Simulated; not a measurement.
WS2: the effect of functional

The system is WS2, a slab with vacuum.

```xyz
3
Lattice="3.2460 0.0000 0.0000 -1.6230 2.8111 0.0000 0.0000 0.0000 17.2830" Properties=species:S:1:pos:R:3 pbc="T T T"
W     0.0000    0.0000    0.0000
S     0.0000    1.8741    1.5900
S     0.0000    1.8741   15.6930
```

The cell isn't the ideal one: volume scaled by 1.06.

Alike in all runs:

* Program: an electronic-structure code
* Task: single point
* Potentials or basis: all-electron LAPW, scalar-relativistic
* Basis error allowed: 0.002 eV/atom
* k mesh: 10 × 10 × 2
* Occupations: fermi-dirac, width 0.05 eV
* Spin: no spin polarisation

| functional | cutoff | gap on the mesh (eV) | largest force (eV/Å) |
| --- | --- | --- | --- |
| LDA | 247 eV (chosen from the basis error) | ? | ? |
| PBEsol | 247 eV (chosen from the basis error) | 1.82 | 1.07 |
| r2SCAN | 246 eV (chosen from the basis error) | 1.92 | 1.00 |

Question: What does the run with functional LDA give?

Answer: gap on the mesh 1.82 eV; largest force 1.33 eV/Å.

Caveats: spin-orbit coupling is left out, which moves the levels of the heavy elements.

A k mesh can miss the band edges.

Wall time of the runs with 3 atoms in the input: LDA single point, 29 s; r2SCAN single point, 36 s; PBEsol single point, 38 s. They ran on 2 threads of Arm Neoverse V1. Each time covers all that its run computed. The hosts were shared, so the times are rough. The program was a development build.
